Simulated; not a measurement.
The system is Cd2SeS.

```
Cd Se S
1.0
     4.29765    0.00000    0.00000
    -2.14883    3.72188    0.00000
     0.00000    0.00000    7.00787
Cd Se S
2 1 1
Cartesian
  0.0000 2.4813 0.0676
  0.0000 0.0000 3.4354
  0.0000 2.4813 4.3851
  0.0000 0.0000 0.8576
```

The cell comes from a database or a generator and needn't be the stable form of this composition.

Base run:

* Program: an electronic-structure code
* Functional: r2SCAN
* Potentials or basis: built-in PAW
* Cutoff: 500 eV
* Density cutoff: 2000 eV
* k mesh: 12 × 12 × 4
* Occupations: fixed
* Spin: no spin polarisation

Its results: band gap on the k mesh 1.15 eV, direct; pressure -1.7 GPa; largest force 0.025 eV/Å.

Question: The run is repeated on the same cell with these changes: functional from r2SCAN to PBEsol; cutoff from 500 eV to 420 eV; density cutoff from 2000 eV to 1680 eV; level from r2scan to pbesol. What comes out?

Answer: Band gap on the k mesh 0.56 eV, direct; pressure -3.0 GPa; largest force 0.032 eV/Å.

Caveats: the PAW data sets come from PBE, with cores solved anew for the run's functional, which leaves a small shift of forces and pressure.

Not every run made on this cell is shown here.

Wall time of the runs with 4 atoms in the input: PBEsol band structure, 9.6 s; r2SCAN band structure, 20 s. They ran on 2 threads of AMD EPYC 7R13 (Zen 3). The times give a sense of scale, and aren't a controlled comparison. The hosts were shared with other jobs. The program was a development build.
